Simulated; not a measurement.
## Band structure of CuAsSe2

```
CELL_PARAMETERS angstrom
2.19562 1.26764 5.85715
-2.19562 1.26764 5.85715
0.00000 -2.53528 5.85715
ATOMIC_POSITIONS crystal
Cu 0.49238 0.49238 0.49238
As 0.99506 0.99506 0.99506
Se 0.13188 0.13188 0.13188
Se 0.63168 0.63168 0.63168
```

Atoms are numbered in the order listed.

The conventional cell has a = 4.391 Å, b = 4.391 Å, c = 17.571 Å, α = 90.00°, β = 90.00°, γ = 120.00°. Cu (atom 1) has 4 Se at 2.45 to 2.58 Å as nearest neighbours. As (atom 2) is surrounded by 4 Se at 2.40 to 2.59 Å. Se (atom 3) has 1 As at 2.40 Å and 3 Cu at 2.58 Å as nearest neighbours. Se (atom 4) has 1 Cu at 2.45 Å and 3 As at 2.59 Å as nearest neighbours.

The cell is the one relaxed in the Materials Project (mp-29643), not relaxed further here; entries there can be hypothetical.

These are results of DFT, PBEsol, all-electron LAPW, scalar-relativistic, not measurements.

Sampling and basis: a Γ-centred 7×7×7 k mesh, Fermi–Dirac smearing of 0.03 eV, basis error target 1 meV/atom, no spin polarisation.

Points in fractions of the reciprocal vectors of this cell: Γ (0, 0, 0), T (-0.5, -0.5, -0.5), H2 (-0.5, -0.198, -0.802), H0 (-0.198, 0.198, -0.5), L (0, 0, -0.5), S0 (0, 0.349, -0.349), S2 (-0.349, 0, -0.651), F (-0.5, 0, -0.5). The path joins them by straight lines in the order Γ–T–H2–H0–L–Γ–S0–S2–F; legs that retrace an earlier one aren't tabulated. Energies are in eV from the top of the valence band.

**Question.** Metal or insulator at this level of theory?

**Answer.** An insulator or semiconductor: gap 0.32 eV, indirect from the line H0 (-0.198, 0.198, -0.5)–L (0, 0, -0.5) to the line T (-0.5, -0.5, -0.5)–H2 (-0.5, -0.198, -0.802) (so small a gap may close at points that the mesh and path miss).

**Question.** Tabulate bands 42 to 48, counted from the lowest band of the run, along the path.

**Answer.** 
```csv
k (1/Å),point,band 42,band 43,band 44,band 45,band 46,band 47,band 48
0.00,Γ,-2.02,-0.66,-0.35,-0.35,0.49,0.49,0.97
0.13,,-2.01,-0.81,-0.43,-0.43,0.58,0.58,1.16
0.27,,-1.99,-1.12,-0.58,-0.58,0.76,0.76,1.49
0.40,,-1.97,-1.43,-0.70,-0.70,0.91,0.91,1.57
0.54,T,-1.96,-1.56,-0.74,-0.74,0.97,0.97,1.53
0.75,,-1.94,-1.53,-0.93,-0.72,0.73,1.18,2.07
0.97,,-1.84,-1.53,-1.05,-0.88,0.40,1.83,2.38
1.18,,-1.74,-1.69,-0.97,-0.78,0.33,1.85,2.97
1.40,H2,-1.85,-1.70,-1.08,-0.16,0.62,1.85,3.19
1.50,,-1.84,-1.69,-1.13,-0.08,0.67,1.85,3.22
1.60,,-1.83,-1.69,-1.15,-0.06,0.69,1.86,3.25
1.69,,-1.84,-1.69,-1.13,-0.08,0.67,1.85,3.22
1.79,H0,-1.85,-1.70,-1.08,-0.16,0.62,1.85,3.19
1.93,,-1.87,-1.64,-1.27,-0.04,0.85,1.96,3.25
2.07,,-1.89,-1.60,-1.47,-0.62,1.39,2.30,3.39
2.22,,-1.88,-1.82,-1.47,-1.06,1.90,2.60,3.43
2.36,L,-1.92,-1.87,-1.44,-1.18,2.04,2.83,3.26
2.57,,-1.88,-1.81,-1.29,-1.13,1.77,2.52,2.77
2.78,,-1.92,-1.46,-1.07,-0.94,0.99,1.76,2.53
2.99,,-1.99,-0.92,-0.80,-0.54,0.61,0.85,1.73
3.20,Γ,-2.02,-0.66,-0.35,-0.35,0.49,0.49,0.97
3.45,,-1.98,-1.02,-0.97,-0.49,0.65,0.97,1.93
3.70,,-1.77,-1.56,-1.46,-0.80,0.89,2.22,2.51
3.95,,-1.89,-1.65,-1.13,-0.71,1.13,2.08,3.26
4.20,S0,-1.83,-1.69,-1.15,-0.06,0.69,1.86,3.25
4.29,,-1.85,-1.68,-1.16,-0.02,0.69,1.86,3.23
4.38,,-1.86,-1.68,-1.17,0.00,0.70,1.87,3.21
4.48,,-1.85,-1.68,-1.16,-0.02,0.69,1.86,3.23
4.57,S2,-1.83,-1.69,-1.15,-0.06,0.69,1.86,3.25
4.67,,-1.78,-1.70,-1.03,-0.61,0.86,1.90,3.18
4.78,,-1.81,-1.64,-1.17,-0.84,0.94,2.10,3.02
4.89,,-1.87,-1.74,-1.20,-0.73,0.90,2.33,2.79
5.00,F,-1.92,-1.77,-1.13,-0.69,0.85,2.42,2.69
```

Kohn–Sham gaps of semilocal functionals usually fall short of measured ones.

Timing: the run behind this (4 atoms in its input) took 2.3 min of wall time on one thread (processor not recorded). The program was a development build.
